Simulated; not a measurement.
(001) slab cut from the bulk of HfS$_{2}$, 15 Å of vacuum:

```xyz
6
Lattice="3.6514 0.0000 0.0000 -1.8257 3.1622 0.0000 0.0000 0.0000 24.7510" Properties=species:S:1:pos:R:3 pbc="T T T"
S     1.8257    1.0541    7.5000
Hf    0.0000    0.0000    8.9468
S     0.0000    2.1081   10.3936
S     1.8257    1.0541   14.3573
Hf    0.0000    0.0000   15.8042
S     0.0000    2.1081   17.2510
```

All numbers below come from DFT PBE, scalar-relativistic, plane waves, PAW. Settings: cutoff 420 eV, Γ-centred mesh 9×9×1 on the computed 6-atom cell, Gaussian smearing of 0.05 eV; no spin polarisation. A dipole correction removes the field between periodic images along c.

This base run converges in 8 iterations with a largest force of 0.003 eV/Å.

One setting at a time is then changed, some of them on purpose to poor values; changes count from the base run, energies are extrapolated to zero smearing, γ keeps the base's bulk energy, atoms stay where they are, a change of functional drops any dispersion correction, and risky runs are capped at 50 to 100 iterations.

(1) What happens with functional r2SCAN (500 eV)?

(2) What happens with no dipole correction, vacuum of 5 Å?

(3) What happens with occupations fixed?

(4) What happens with k mesh 13×13×1?

(5) What happens with functional LDA?

Spin–orbit coupling is left out, which can shift energies with elements as heavy as these.

Results:

(1) It converges in 9 iterations; largest force (eV/Å) 0.202, largest change of a force (eV/Å) 0.199.

(2) It converges in 9 iterations; ΔE (meV/atom) -0.4, Δγ (J/m²) -0.002, largest force (eV/Å) 0.004, largest change of a force (eV/Å) 0.003.

(3) It converges in 8 iterations; ΔE (meV/atom) 0.0, Δγ (J/m²) 0.000, largest force (eV/Å) 0.003, largest change of a force (eV/Å) 0.000.

(4) It converges in 8 iterations; ΔE (meV/atom) -0.2, Δγ (J/m²) -0.001, largest force (eV/Å) 0.002, largest change of a force (eV/Å) 0.001.

(5) It converges in 8 iterations; largest force (eV/Å) 0.571, largest change of a force (eV/Å) 0.568.

Cost: 9 runs of about 3.2 core-minutes in all, on Intel Xeon Platinum 8375C (Ice Lake) (shared hosts).